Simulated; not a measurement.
Input deck for the program, then the block of the output on the nuclei.

The cell is a Materials Project structure (computed, not necessarily an observed phase), taken as it stands.

```yaml
crystal:
  lattice:
    - [8.61841547, 0.0, 0.0]
    - [0.0, 8.61841547, 0.0]
    - [0.0, 0.0, 4.63387087]
  atoms:
    - { symbol: As, position: [0.59787736, 0.59787736, 0.5] }
    - { symbol: As, position: [0.21586781, 0.21586781, 0.5] }
    - { symbol: As, position: [0.78413219, 0.78413219, 0.0] }
    - { symbol: As, position: [0.71586781, 0.28413219, 0.75] }
    - { symbol: As, position: [0.90212264, 0.09787736, 0.25] }
    - { symbol: As, position: [0.40212264, 0.40212264, 0.0] }
    - { symbol: As, position: [0.28413219, 0.71586781, 0.25] }
    - { symbol: As, position: [0.09787736, 0.90212264, 0.75] }
    - { symbol: O, position: [0.75531984, 0.97642889, 0.0739522] }
    - { symbol: O, position: [0.24468016, 0.02357111, 0.5739522] }
    - { symbol: O, position: [0.34504053, 0.2356365, 0.22961837] }
    - { symbol: O, position: [0.44405159, 0.55594841, 0.75] }
    - { symbol: O, position: [0.94405159, 0.94405159, 0.5] }
    - { symbol: O, position: [0.7643635, 0.65495947, 0.27038163] }
    - { symbol: O, position: [0.55594841, 0.44405159, 0.25] }
    - { symbol: O, position: [0.47642889, 0.74468016, 0.3239522] }
    - { symbol: O, position: [0.2643635, 0.84504053, 0.97961837] }
    - { symbol: O, position: [0.7356365, 0.15495947, 0.47961837] }
    - { symbol: O, position: [0.74468016, 0.47642889, 0.6760478] }
    - { symbol: O, position: [0.05594841, 0.05594841, 0.0] }
    - { symbol: O, position: [0.2356365, 0.34504053, 0.77038163] }
    - { symbol: O, position: [0.84504053, 0.2643635, 0.02038163] }
    - { symbol: O, position: [0.02357111, 0.24468016, 0.4260478] }
    - { symbol: O, position: [0.65495947, 0.7643635, 0.72961837] }
    - { symbol: O, position: [0.15495947, 0.7356365, 0.52038163] }
    - { symbol: O, position: [0.52357111, 0.25531984, 0.8239522] }
    - { symbol: O, position: [0.25531984, 0.52357111, 0.1760478] }
    - { symbol: O, position: [0.97642889, 0.75531984, 0.9260478] }
kpoints:
  mp_grid: { grid: [3, 3, 5] }
scf:
  occupations: { method: fermi_dirac, width: 0.02 }
hamiltonian:
  xc: pbe
  pseudopotentials: { kind: paw }
output:
  forces: true
  stress: true
  populations: true
  efg:
    quadrupole_moments_barn: { As: 0.311, O: -0.02558 }
    contact_densities: true
```

```sh
dft run input.yaml --threads 1 --pin off --max-ram 2560MiB --backend cpu --events-out ev --progress --plain --runs-dir out
```

Of the output, the block on the nuclei alone is shown; the set-up, the SCF iterations, energies, forces and stress are cut. One atom of each set with nearly equal values is shown.

```
--- PAW observables at the nuclei: V_zz in 10²¹ V/m², potentials from the cell's mean, atoms counted from 1 ---
  atom   1  As V_zz =    +1.991554   η = 0.7482   by run symmetry: allowed   C_q = +14.9764 MHz
            electrostatic potential = -4509.524290 V   contact ρ = 235448.506269 e/Å³
  atom   2  As V_zz =    +4.443218   η = 0.4579   by run symmetry: allowed   C_q = +33.4128 MHz
            electrostatic potential = -4509.912739 V   contact ρ = 235454.963595 e/Å³
  atom   9  O  V_zz =   +14.652234   η = 0.7264   by run symmetry: allowed   C_q = -9.0627 MHz
            electrostatic potential = -620.810929 V   contact ρ = 2158.689932 e/Å³
  atom  11  O  V_zz =   +15.982613   η = 0.5825   by run symmetry: allowed   C_q = -9.8856 MHz
            electrostatic potential = -621.014638 V   contact ρ = 2158.447664 e/Å³
  atom  12  O  V_zz =   +15.829369   η = 0.6002   by run symmetry: allowed   C_q = -9.7908 MHz
            electrostatic potential = -621.590612 V   contact ρ = 2157.837258 e/Å³
```

The run took 42 s of wall time (42 s of CPU time) and 0.85 GiB at its peak, on 1 thread of Intel Xeon 6975P-C (Granite Rapids) (x86_64; 48 cores open to the job, memory cap 2.5 GiB, no GPU), a shared host with a load of 0.7 a core.

At this cell the PBE pressure is 7 GPa, so with PBE the cell would grow if it were relaxed. The entry's cell may itself be off. The largest force is 0.5 eV/Å, so the atoms aren't at the calculated equilibrium and relaxing them would move these values.
